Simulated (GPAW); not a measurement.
# TiSi (Cmmm) in GPAW: further runs

Aim: see how the results for TiSi move with the level of theory and the settings. Levels: PBE, PBEsol. Tasks: single point.

Everything below comes from runs of GPAW 26.7.0. Logs are shortened: lines on timing, memory, paths and dates and some standing lists are left out, and cuts for length are marked. The log counts tension as positive stress, the text compression.

**1. Starting point**

The structure is orthorhombic, space group Cmmm (No. 65). Conventional cell: a = 3.632 Å, b = 4.235 Å, c = 3.804 Å, α = 90.00°, β = 90.00°, γ = 90.00°. Ti (site symmetry mmm) is surrounded by 8 Si at 2.63 to 2.85 Å and 4 Ti at 2.79 Å. Si (site symmetry mmm) has 8 Ti at 2.63 to 2.85 Å and 4 Si at 2.79 Å as nearest neighbours.

The cell comes from a database or a generator and needn't be the stable form of this composition.

**2. Single point, PBE**

Input file run.py:

```python
from ase.dft.bandgap import bandgap
from ase.io import read, write
from ase.units import GPa
from gpaw import GPAW, PW

atoms = read('POSCAR')

calc = GPAW(mode=PW(600),
            xc='PBE',
            kpts={'size': (10, 10, 7), 'gamma': True},
            occupations={'name': 'methfessel-paxton', 'order': 0, 'width': 0.1},
            nbands=18,
            convergence={'density': 1e-05, 'energy': 1e-05},
            maxiter=150,
            txt='gpaw.txt')
atoms.calc = calc
energy = atoms.get_potential_energy()
forces = atoms.get_forces()
stress = atoms.get_stress()
calc.write('gs.gpw')
write('result.traj', atoms)
print(f'Energy: {energy:.6f} eV')
print('Forces (eV/A):')
print(forces.round(4))
print('Stress (GPa):', (stress / GPa).round(3))
print('Fermi level:', round(calc.get_fermi_level(), 4), 'eV')
print(f'Gap: {bandgap(calc)[0]:.4f} eV, direct: {bandgap(calc, direct=True)[0]:.4f} eV')
```

Input file POSCAR:

```
TiSi
1.0
    1.8161780000     -2.1176240000      0.0000000000
    1.8161780000      2.1176240000      0.0000000000
    0.0000000000      0.0000000000      3.8039340000
Ti Si
1 1
Direct
    0.5000000000      0.5000000000      0.0000000000
    0.0000000000      0.0000000000      0.5000000000
```

Potentials or basis: GPAW PAW data sets (gpaw-data 1.2.1), pw.

Run with:

```
OMP_NUM_THREADS=1 python run.py
```

gpaw.txt:

```text
__  _  _
 | _ |_)|_||  |
 |__||  | ||/\| - 26.7.0

Input parameters:
  mode=PW(ecut=600.0),
  convergence={'density': 1e-05, 'energy': 1e-05},
  kpts=MonkhorstPack(size=(10, 10, 7), gamma=True),
  maxiter=150,
  nbands=18,
  occupations=Occupations(name='methfessel-paxton', order=0, width=0.1),
  xc=XC(name='PBE')

Diagonalizing LCAO Hamiltonian
Converting LCAO to pw mode

       Si

           Ti

Atoms  # Å, Bohr magnetons
|   | symbol |        x |        y |        z |    initial magnetic moments |
|---|--------|----------|----------|----------|-----------------------------|
| 0 |     Ti | 1.816178 | 0.000000 | 0.000000 | ( 0.0000,  0.0000,  0.0000) |
| 1 |     Si | 0.000000 | 0.000000 | 1.901967 | ( 0.0000,  0.0000,  0.0000) |

Unit cell  # Å
| periodic |        x |         y |        z |  lengths |    angles |
|----------|----------|-----------|----------|----------|-----------|
|      yes | 1.816178 | -2.117624 | 0.000000 | 2.789773 | 90.000000 |
|      yes | 1.816178 |  2.117624 | 0.000000 | 2.789773 | 90.000000 |
|      yes | 0.000000 |  0.000000 | 3.803934 | 3.803934 | 98.763987 |

Number of symmetries: 8
Symmetry operations  # r_c * U_cc + t_c -> r_c
|   | kind |            matrix            |
|---|------|------------------------------|
| 0 |  E   |  1, 0, 0,  0, 1, 0,  0, 0, 1 |
| 1 |  σ   |  1, 0, 0,  0, 1, 0,  0, 0,-1 |
| 2 |  σ   |  0, 1, 0,  1, 0, 0,  0, 0, 1 |
| 3 |  C2  |  0, 1, 0,  1, 0, 0,  0, 0,-1 |
| 4 |  σ   |  0,-1, 0, -1, 0, 0,  0, 0, 1 |
| 5 |  C2  |  0,-1, 0, -1, 0, 0,  0, 0,-1 |
| 6 |  C2  | -1, 0, 0,  0,-1, 0,  0, 0, 1 |
| 7 |  i   | -1, 0, 0,  0,-1, 0,  0, 0,-1 |

BZ-sampling:
  Number of BZ points: 700
  Number of IBZ points: 124

  Monkhorst-Pack size: [10, 10, 7]
  Monkhorst-Pack shift: [0.05, 0.05, 0.0]

K-points  # in reciprocal-cell coordinates
|     |                                coordinates |     weight |
|-----|--------------------------------------------|------------|
|   0 | (  0.00000000,   0.00000000,   0.00000000) | 0.00142857 |
|   1 | (  0.00000000,   0.00000000,   0.14285714) | 0.00285714 |
|   2 | (  0.00000000,   0.00000000,   0.28571429) | 0.00285714 |
|   3 | (  0.00000000,   0.00000000,   0.42857143) | 0.00285714 |
|   4 | (  0.10000000,  -0.10000000,   0.00000000) | 0.00285714 |
|   5 | (  0.10000000,  -0.10000000,   0.14285714) | 0.00571429 |
|   6 | (  0.10000000,  -0.10000000,   0.28571429) | 0.00571429 |
|   7 | (  0.10000000,  -0.10000000,   0.42857143) | 0.00571429 |
|   8 | (  0.10000000,   0.00000000,   0.00000000) | 0.00571429 |
|   9 | (  0.10000000,   0.00000000,   0.14285714) | 0.01142857 |
| ... |                                            |            |
| 123 | (  0.50000000,   0.50000000,   0.42857143) | 0.00285714 |

Plane wave coefficients: 1005
Cutoff: 600.0 eV

Spin-components: 1 (collinear spins)
Bands:           18
Projectors:      11
Spin-degeneracy: 2
Datatype:        complex128

Parallelization:
  kpt:    1
  domain: 1
  band:   1

Density:
  Valence electrons: 16.0
  Components: 1
  Grid points: [16 16 24]
  Charge: 0.0  # |e|

Potential:
  Grid points: [16 16 24]

species:
  Ti:
    name:    Titanium
    Z:       22.0
    valence: 12
    core:    10
    charge:  0.0  # [|e|]
    compensation charges:
      type: gauss
      rc: 0.38  # [Å]
      lmax: 2
    cutoffs:
      filter: 2.23  # [Å]
      core: 1.02  # [Å]
    projectors
    | kind |    occ | energy [eV] | rcut [Å] |
    |------|--------|-------------|----------|
    |   3s |  2.000 |     -62.623 |    1.270 |
    |   4s |  2.000 |      -4.466 |    1.270 |
    |   3p |  6.000 |     -38.862 |    1.058 |
    |   4p |  0.000 |      -1.466 |    1.058 |
    |   3d |  2.000 |      -4.258 |    1.058 |
    |    d |        |      22.953 |    1.058 |

    Using partial waves for Ti as LCAO basis

  Si:
    name:    Silicon
    Z:       14.0
    valence: 4
    core:    10
    charge:  0.0  # [|e|]
    compensation charges:
      type: gauss
      rc: 0.33  # [Å]
      lmax: 2
    cutoffs:
      filter: 1.86  # [Å]
      core: 2.06  # [Å]
    projectors
    | kind |    occ | energy [eV] | rcut [Å] |
    |------|--------|-------------|----------|
    |   3s |  2.000 |     -10.812 |    1.058 |
    |   3p |  2.000 |      -4.081 |    1.058 |
    |    s |        |      16.399 |    1.058 |
    |    p |        |      23.130 |    1.058 |
    |    d |        |       0.000 |    1.058 |

    Using partial waves for Si as LCAO basis

Reference energy: -31110.358532  # eV

eigensolver:
  PPCG
  Converge bands: occupied
  niter=2

density mixing:
  MSR1-Mixer
  Pratt-step length: 0.05
  Maximum mixing coefficient: 0.75
  Old densities: 10
  SVD Regularization: 0.005
  Good broyden scale: 1.0
  Trust region scale: 1.0
  Backstep threshold: 4.0
  History deletion threshold: 6.0
  Fourier metric: weight=20.0, sigma=0.015

occupation numbers:
  Methfessel-Paxton:
    width: 0.1000  # eV
    order: 0

poisson solver:
  ecut: 4800.0  # eV

xc functional:
  name: PBE with 2 nearest neighbor stencil

convergence criteria:
- Maximum integral of absolute [dens]ity change: 1e-05 electrons / valence electron
- Maximum [total energy] change in last 3 cyles: 1e-05 eV / valence electron
- Maximum integral of absolute [eigenst]ate change: 4e-08 eV^2 / valence electron
maximum number of iterations: 150

SCF iterations
|iter     | |      energy | eigst |  dens |
|---------|-|-------------|-------|-------|
|iter:   1| |  -13.263869 | +0.22 |       |
|iter:   2| |  -13.232040 | -2.73 | -1.23 |
|iter:   3| |  -13.121088 | -1.96 | -1.27 |
|iter:   4| |  -13.125549 | -2.97 | -1.78 |
|iter:   5| |  -13.126545 | -3.52 | -2.22 |
|iter:   6| |  -13.126021 | -4.11 | -2.37 |
|iter:   7| |  -13.126024 | -6.25 | -3.53 |
|iter:   8| |  -13.126025c| -7.38 | -3.94 |
|iter:   9| |  -13.126025c| -7.79c| -4.86 |
|iter:  10| |  -13.126025c| -8.72c| -5.74c|

Converged in 10 steps
Energy contributions relative to reference atoms: (reference = -31110.358532)

Energy contributions:
  Kinetic:          12.476917
  Coulomb:         -10.227158
  Zero:             -0.030878
  External:          0.000000
  Xc:              -15.342343
  Entropy:          -0.005126
  Spinorbit:         0.000000
  ----------------------------
  Free energy:     -13.128588
  Extrapolated:    -13.126025

dipole moment: (-7.899294, 0.000000, -12.073847)  # |e|*Ang

Fermi level: 9.824
Eigenvalues  # (at kpt = [0.000, 0.000, 0.000])
| band index |      eig [eV] | occ [0-2] |
|------------|---------------|-----------|
|          0 |       -46.835 |     2.000 |
|          1 |       -23.259 |     2.000 |
|          2 |       -22.845 |     2.000 |
|          3 |       -22.737 |     2.000 |
|          4 |        -1.858 |     2.000 |
|          5 |         7.465 |     2.000 |
[... 8 lines left out ...]
|         14 |        18.302 |     0.000 |
|         15 |        22.315 |     0.000 |
|        ... |               |           |
|         17 |        27.028 |     0.000 |

No gap
No difference between direct/indirect transitions

Forces  # eV/Ang
|       x |       y |       z |
|---------|---------|---------|
| 0.00000 | 0.00000 | 0.00000 |  # Ti   0
| 0.00000 | 0.00000 | 0.00000 |  # Si   1

Stress tensor  # eV/Ang^3
|        x |        y |         z |
|----------|----------|-----------|
| 0.001343 | 0.000000 |  0.000000 |
| 0.000000 | 0.000178 |  0.000000 |
| 0.000000 | 0.000000 | -0.003935 |

# Writing to gs.gpw (mode='')
```

Wall time 32 s (1 thread of Arm Neoverse V1, shared host); peak memory 0.19 GiB.

Results:

- Free energy: -13.1286 eV
- Pressure: 0.1 GPa
- Band gap on the k mesh: none (metal or under the smearing width)

**3. Single point, PBEsol**

run.py: that of step 2 with these lines changed.

```diff
@@ -3,3 +3,5 @@
 from ase.units import GPa
-from gpaw import GPAW, PW
+from gpaw import GPAW, PW, setup_paths
+
+setup_paths.insert(0, '.')
 
@@ -8,5 +10,5 @@
 calc = GPAW(mode=PW(600),
-            xc='PBE',
+            xc='PBEsol',
             kpts={'size': (10, 10, 7), 'gamma': True},
-            occupations={'name': 'methfessel-paxton', 'order': 0, 'width': 0.1},
+            occupations={'name': 'methfessel-paxton', 'order': 0, 'width': 0.02},
             nbands=18,
```

POSCAR is that of step 2.

Potentials or basis: PAW data sets generated in the run's folder for this functional, pw.

Run with:

```
gpaw-setup -f PBEsol Si Ti
OMP_NUM_THREADS=1 python run.py
```

It took 34 s on 1 thread of Arm Neoverse V1, shared host; peak memory 0.19 GiB.

Results (log left out):

| Property | Result |
| --- | --- |
| Free energy | -14.1350 eV |
| Pressure | -4.2 GPa |
| Band gap on the k mesh | none (metal or under the smearing width) |

Stress tensor (GPa, compression positive):
```
-4.56  0.00  0.00
 0.00 -4.36  0.00
 0.00  0.00 -3.61
```

Levels at points of the mesh, in eV from the Fermi level:
```tsv
k point	band 6	band 7	band 8	band 9	band 10	band 11
(0.00, 0.00, 0.00)	-2.37	-1.61	-1.08	1.71	2.37	2.94
(0.50, 0.00, 0.00)	-6.27	-2.80	-0.79	1.69	2.38	4.31
(0.50, 0.50, 0.00)	-3.69	-1.45	-1.23	-0.82	-0.26	2.90
```
